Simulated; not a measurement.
## Cr on a B site in BP

Theory: DFT PBE, scalar-relativistic, plane waves, PAW. Run with 420 eV cutoff, 2×2×2 k-mesh, shifted by half a step, Gaussian smearing of 0.01 eV, collinear spin.

Host crystal, relaxed:

```yaml
crystal:
  lattice:
    - [3.19974, 0.00000, 0.00000]
    - [-1.59987, 2.77106, 0.00000]
    - [0.00000, 0.00000, 5.30562]
  atoms:
    - { symbol: B, position: [0.66667, 0.33333, 0.50038] }
    - { symbol: B, position: [0.33333, 0.66667, 0.00038] }
    - { symbol: P, position: [0.66667, 0.33333, 0.87462] }
    - { symbol: P, position: [0.33333, 0.66667, 0.37462] }
```

Supercell of 36 atoms, rows in host cell vectors: 1 -1 1; 1 2 1; -2 -1 1. Atoms relax at the host's cell from a start displaced at random by 0.05 Å near the defect, so other minima may exist. The cell is small, so energies carry finite-size errors of tenths of an eV. The host's Kohn–Sham gap is 1.08 eV. Atoms are taken from and returned to the elements' standard states. Charged cells are corrected for image charges with the computed static dielectric tensor (mean 9.2) and aligned with the host's potential at far atoms (alignment terms reach 0.43 eV; the program doubts the alignment in some charges, where it is up to 0.43 eV). No band-filling term is added, and the Fermi level counts from the host's valence band top.

Defect: Cr on a B site set at (0.667, 0.333, 0.500) of the host cell. Before relaxation its nearest neighbours are 3 P at 1.96 Å, 1 P at 1.99 Å.

| charge | E_f at the valence band top (eV) | over the neutral state (eV) | moment (μB) | largest move (Å) | atoms near the site |
| --- | --- | --- | --- | --- | --- |
| +1 | 3.76 | -0.04 | 2.00 | 0.25 | 3 P at 2.19 Å, 1 P at 2.22 Å |
| 0 | 3.80 | 0.00 | 3.00 | 0.25 | 3 P at 2.20 Å, 1 P at 2.21 Å |
| -1 | 4.86 | 1.07 | 3.50 | 0.28 | 2 P at 2.19 Å, 2 P at 2.20 Å |

Among the charges computed the stable one is +1 at the valence band top, changing to 0 at 0.04 eV, changing to -1 at 1.07 eV. In charge -1 the cell has partly filled bands: a level of the defect may be part filled, the carrier may sit in the host's bands, or levels may cross between the k points, so transitions that involve it are doubtful. Without the alignment that the program doubts, the level (0/-1) would lie at 1.50 eV, outside the gap, so these runs don't decide whether the defect changes charge there. Fractional moments come from partly filled bands of the small cell.

Time and hardware: 7 of the runs behind this (inputs of 2 to 36 atoms) needed 0.82 s to 1.8 min of wall time each (median 17 s), on 1 to 8 threads of Arm Neoverse V1 or Intel Xeon Platinum 8259CL (Skylake/Cascade Lake), where recorded. Among them: PBE single point, 3.5 s on 4 threads; PBE relaxation (3 runs), 66 s to 1.8 min each on 4 threads. Launch command of the longest: `dft run input.yaml --threads 4 --pin off --max-ram 10240MiB --backend cpu --events-out ev --progress --plain --runs-dir out`. Each time covers all that its run computed. Some machines were shared, and the program was a development build.
